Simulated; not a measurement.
## Trial inputs on SrZn2As2

All trials start from this input:

```yaml
crystal:
  lattice:
    - [4.2158774965, 0.0, 0.0]
    - [-2.1079387482, 3.6510570112, 0.0]
    - [0.0, 0.0, 7.27099062]
  atoms:
    - { symbol: Sr, position: [0.0, 0.0, 0.0] }
    - { symbol: Zn, position: [0.66666667, 0.33333333, 0.37131616] }
    - { symbol: Zn, position: [0.33333333, 0.66666667, 0.62868384] }
    - { symbol: As, position: [0.66666667, 0.33333333, 0.72789612] }
    - { symbol: As, position: [0.33333333, 0.66666667, 0.27210388] }
basis:
  ecutwfc: 420
kpoints:
  mp_grid: { grid: [6, 6, 2] }
hamiltonian:
  xc: pbe
scf:
  occupations: { method: gaussian, width: 0.1 }
output:
  forces: true
  stress: true
  eigenvalues: true
```

Command:

```bash
dft run input.yaml --threads 1 --pin off --max-ram 1331MiB --backend cpu --events-out ev --progress --plain --runs-dir out
```

The run converges in 8 SCF iterations on 14 irreducible k-points: pressure 1.55 GPa, largest force 0.140 eV/Å, gap on the sampled k-points 0.33 eV.

Settings here are deliberately varied, not converged. Each trial's input is given as a difference from the reference's; energies are extrapolated to zero smearing where there is one, and pressure is positive in compression. Charged cells sit in a uniform background, and their pressures hang on that convention.

Trial 1:

```diff
 basis:
-  ecutwfc: 420
+  ecutwfc: 40
 kpoints:
-  mp_grid: { grid: [6, 6, 2] }
+  mp_grid: { grid: [3, 3, 2] }
 scf:
+  mixing: { beta: 0.18, preconditioner: none }
+  initial_density: { chi_scale: 0, normalization: atom }
+  max_iter: 79
```

What happens?

It warns that the cutoff lies under the recommended one, 420 eV for these potentials. The SCF settles after 18 iterations, but the program refuses the result:

```text
Error: refused after 18 iterations: one_centre_occupation = 3.03e0 (threshold 2.00e0); read on the Zn atom at site 2 (counted from 0), in its partial waves of l = 0. The loop had accepted its state. The figure is how many electrons the atom's PAW partial-wave expansion lays in one spin orbital inside its sphere …
```

Next try, with these keys changed back:

```diff
 basis:
-  ecutwfc: 40
+  ecutwfc: 420
```

The run converges in 9 SCF iterations on 6 irreducible k-points: energy 85.9 meV per atom above the reference, pressure 1.81 GPa, largest force 0.252 eV/Å.

Trial 2:

```diff
 kpoints:
-  mp_grid: { grid: [6, 6, 2] }
+  mp_grid: { grid: [3, 3, 1], shift: [0, 0, 0.5] }
 scf:
-  occupations: { method: gaussian, width: 0.1 }
+  occupations: { method: tetrahedron_uncorrected }
```

What does the program give?

The run converges in 8 SCF iterations on 3 irreducible k-points: energy 130 meV per atom above the reference, pressure 2.00 GPa, largest force 0.336 eV/Å, gap on the sampled k-points 0.99 eV. It warns that the printed bands weren't solved further after the SCF.

Trial 3 (volume scaled):

```diff
 crystal:
   lattice:
-    - [4.2158774965, 0.0, 0.0]
-    - [-2.1079387482, 3.6510570112, 0.0]
-    - [0.0, 0.0, 7.27099062]
+    - [4.7497052751, 0.0, 0.0]
+    - [-2.3748526375, 4.1133654287, 0.0]
+    - [0.0, 0.0, 8.191666511]
+total_charge: -0.1
 kpoints:
-  mp_grid: { grid: [6, 6, 2] }
+  mp_grid: { grid: [3, 3, 2] }
```

What happens?

The run converges in 7 SCF iterations on 6 irreducible k-points: pressure -8.30 GPa (with the neutralising background of the charged cell), largest force 0.371 eV/Å, no gap.

Run times: 5 timed runs behind this (inputs of 5 atoms; 1 unconverged or failed) lasted 3 to 14 s of wall time each (median 7.1 s), on one thread (processor not recorded). The program was a development build.
